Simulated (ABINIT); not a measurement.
# InP (F-43m) in ABINIT: a series of runs, part 2 of 2

ABINIT 10.8.3 (patched build).

## Step 3: Equation of state, BP86+D2

The input, run.abi:

```
ndtset 7
getwfk -1
scalecart1 3*0.9795861087
scalecart2 3*0.9864848297
scalecart3 3*0.9932883884
scalecart4 3*1.0000000000
scalecart5 3*1.0066227096
scalecart6 3*1.0131594038
scalecart7 3*1.0196128224

pp_dirpath "./"
pseudos "In.GGA_PBE-JTH.xml, P.GGA_PBE-JTH.xml"

acell 4.1443528445 4.1443528445 4.1443528445 Angstrom
rprim
     0.0000000000     0.7071067812     0.7071067812
     0.7071067812     0.0000000000     0.7071067812
     0.7071067812     0.7071067812     0.0000000000
ntypat 2
znucl 49 15
natom 2
typat 1 2
xred
     0.0000000000     0.0000000000     0.0000000000
     0.7500000000     0.7500000000     0.7500000000

ecut 598.650497 eV
pawecutdg 44.0
pawxcdev 0

kptopt 1
ngkpt 8 8 8
nshiftk 1
shiftk 0.0 0.0 0.0

ixc -106132
vdw_xc 5

nband 13
occopt 3
tsmear 0.00183747

nstep 100
tolvrs 1.0e-9

iomode 3
prtwf 1
prtden 0
prteig 0
prtebands 0
enunit 1
```

Potentials or basis: JTH PAW PBE v2.0.

Started as:

```sh
> abinit run.abi > log 2>&1
```

It converged, with:

```yaml
Equilibrium_volume: 24.41 Å³/atom
Bulk_modulus: 68 GPa
Pressure_derivative_of_the_bulk_modulus: 4.8
```

Energy against volume, from the lowest point:
| volume (Å³/atom) | energy (meV/atom) |
| --- | --- |
| 23.657 | 4.69 |
| 24.160 | 0.03 |
| 24.663 | 0.00 |
| 25.167 | 4.17 |
| 25.670 | 12.01 |
| 26.173 | 23.13 |
| 26.677 | 37.13 |

Caveat: pressures at fixed basis lie under the slope of the energies; the PAW data sets were made with another functional, which shifts forces and pressure a little.

## Step 4: Equation of state, rPW86PBE

run.abi, as its differences from that of step 3:

```diff
@@ -1 +1,2 @@
+# Datasets: one volume each
 ndtset 7
@@ -10,2 +11,3 @@
 
+# Pseudopotentials
 pp_dirpath "./"
@@ -13,2 +15,3 @@
 
+# Structure
 acell 4.1443528445 4.1443528445 4.1443528445 Angstrom
@@ -26,3 +29,4 @@
 
-ecut 598.650497 eV
+# Plane-wave basis
+ecut 22.0
 pawecutdg 44.0
@@ -30,2 +34,3 @@
 
+# k points
 kptopt 1
@@ -35,5 +40,6 @@
 
-ixc -106132
-vdw_xc 5
+# Exchange and correlation
+ixc -144130
 
+# Bands and occupations
 nband 13
@@ -42,2 +48,3 @@
 
+# SCF cycle
 nstep 100
@@ -45,2 +52,3 @@
 
+# Output
 iomode 3
@@ -50,2 +58,2 @@
 prtebands 0
-enunit 1
+enunit 2
```

Started as:

```sh
> abinit run.abi > log 2>&1
```

The run converged. Its results:

```
Equilibrium volume : 27.46 Å³/atom (rough: see the caveat)
Bulk modulus       : 55 GPa (rough)
```

Energy against volume, from the lowest point:
```csv
volume (Å³/atom),energy (meV/atom)
23.657,114.54
24.160,81.89
24.663,55.40
25.167,34.48
25.670,18.61
26.173,7.27
26.677,0.00
```

Caveat: pressures at fixed basis lie under the slope of the energies; the minimum lies near or beyond the end of the volumes run; the PAW data sets were made with another functional, which shifts forces and pressure a little.

## Step 5: Equation of state, PBE

The input, run.abi:

```
# Datasets: one volume each
ndtset 7
getwfk -1
scalecart1 3*0.9795861087
scalecart2 3*0.9864848297
scalecart3 3*0.9932883884
scalecart4 3*1.0000000000
scalecart5 3*1.0066227096
scalecart6 3*1.0131594038
scalecart7 3*1.0196128224

# Pseudopotentials
pp_dirpath "./"
pseudos "In.upf, P.upf"

# Structure
acell 3*1.0
rprim
     0.0000000000     5.5378424082     5.5378424082
     5.5378424082     0.0000000000     5.5378424082
     5.5378424082     5.5378424082     0.0000000000
ntypat 2
znucl 49 15
natom 2
typat 1 2
xred
     0.0000000000     0.0000000000     0.0000000000
     0.7500000000     0.7500000000     0.7500000000

# Plane-wave basis
ecut 35.0

# k points
kptopt 1
ngkpt 8 8 8
nshiftk 1
shiftk 0.0 0.0 0.0

# Exchange and correlation
ixc 11

# Bands and occupations
nband 13
occopt 3
tsmear 0.05 eV

# SCF cycle
nstep 100
tolvrs 1.0e-10

# Output
iomode 3
prtwf 1
prtden 0
prteig 0
prtebands 0
```

Potentials or basis: PseudoDojo NC SR PBE v0.4.1 standard.

Started as:

```sh
> abinit run.abi > log 2>&1
```

run.abo:

```text
.Version 10.8.3 of ABINIT
 DATASET    1 : space group F-4 3 m (#216); Bravais cF (face-center cubic)
================================================================================
 Values of the parameters that define the memory need for DATASET  1.
     intxc =       0    ionmov =       0      iscf =       7    lmnmax =       6
     lnmax =       6     mgfft =      45  mpssoang =       3    mqgrid =    3001
     natom =       2  nloc_mem =       1    nspden =       1   nspinor =       1
    nsppol =       1      nsym =      24    n1xccc =    2501    ntypat =       2
    occopt =       3   xclevel =       2
       mpw =        3180          nfft =       91125          nkpt =          29
================================================================================
================================================================================
[... 61 lines left out ...]
 DATASET    7 : space group F-4 3 m (#216); Bravais cF (face-center cubic)
================================================================================
[... 1220 lines left out ...]
                      -1.5194575255E-30 -1.5194575255E-30  4.5583725766E-30
            fcart5    -2.8302390093E-30 -2.8302390093E-30  8.4907170280E-30
                       2.8302390093E-30  2.8302390093E-30 -8.4907170280E-30
[... 38 lines left out ...]
                       0.0000000000E+00  0.0000000000E+00  0.0000000000E+00
           xangst1     0.0000000000E+00  0.0000000000E+00  0.0000000000E+00
                       4.3060156344E+00  4.3060156344E+00  4.3060156344E+00
           xangst2     0.0000000000E+00  0.0000000000E+00  0.0000000000E+00
                       4.3363406872E+00  4.3363406872E+00  4.3363406872E+00
           xangst3     0.0000000000E+00  0.0000000000E+00  0.0000000000E+00
                       4.3662474303E+00  4.3662474303E+00  4.3662474303E+00
           xangst4     0.0000000000E+00  0.0000000000E+00  0.0000000000E+00
                       4.3957499970E+00  4.3957499970E+00  4.3957499970E+00
           xangst5     0.0000000000E+00  0.0000000000E+00  0.0000000000E+00
                       4.4248617727E+00  4.4248617727E+00  4.4248617727E+00
           xangst6     0.0000000000E+00  0.0000000000E+00  0.0000000000E+00
                       4.4535954462E+00  4.4535954462E+00  4.4535954462E+00
           xangst7     0.0000000000E+00  0.0000000000E+00  0.0000000000E+00
                       4.4819630610E+00  4.4819630610E+00  4.4819630610E+00
             xred      0.0000000000E+00  0.0000000000E+00  0.0000000000E+00
                       7.5000000000E-01  7.5000000000E-01  7.5000000000E-01
 Calculation completed.
```

What came out:

* Equilibrium volume: 26.48 Å³/atom
* Bulk modulus: 60 GPa
* Pressure derivative of the bulk modulus: 4.6

Energy against volume, from the lowest point:
```tsv
volume (Å³/atom)	energy (meV/atom)
23.657	68.99
24.160	44.71
24.663	26.29
25.167	13.12
25.670	4.66
26.173	0.43
26.677	0.00
```

Caveat: pressures at fixed basis lie under the slope of the energies. PBE usually gives volumes a little too large and moduli too small.

## Step 6: The runs side by side

```tsv
level	potentials or basis	cutoff (eV)	fine-grid cutoff	V0 of scaled cells (Å³/atom)	B0 (GPa)
r2SCAN	JTH PAW LDA v2.0 sp	653	1251.72 eV	26.34	72
BP86+D2	JTH PAW PBE v2.0	599	1197.3 eV	24.41	68
rPW86PBE	JTH PAW PBE v2.0	599	1197.3 eV	-	-
PBE	PseudoDojo NC SR PBE v0.4.1 standard	952	-	26.48	60
```

Alike in all rows: task equation of state; no spin polarisation; cell as given; k mesh 8 × 8 × 8; smearing fermi-dirac 0.05 eV.

Caveats: pressures at fixed basis lie under the slope of the energies; the PAW data sets were made with another functional, which shifts forces and pressure a little (some runs); this set keeps more shells in the core, which shifts pressures and gaps (some runs); the minimum lies near or beyond the end of the volumes run (some runs).

Absolute energies hang on the potentials; compare differences alone.

## Step 7: How close it comes

Step 2. Measured bulk modulus of InP: 71 GPa (a printed reference work, data compilation). This calculation gives 72 GPa (+0.9 %). The fit is for a static lattice scaled at fixed shape and fixed fractional positions.

Step 3. Against the measured bulk modulus of InP, 71 GPa (a printed reference work, data compilation), the calculated 68 GPa is off by -4.1 %. The fit is for a static lattice scaled at fixed shape and fixed fractional positions.

Step 5. A measured bulk modulus of InP is 71 GPa (a printed reference work, data compilation); the calculated 60 GPa misses it by -16.0 %. The fit is for a static lattice scaled at fixed shape and fixed fractional positions.
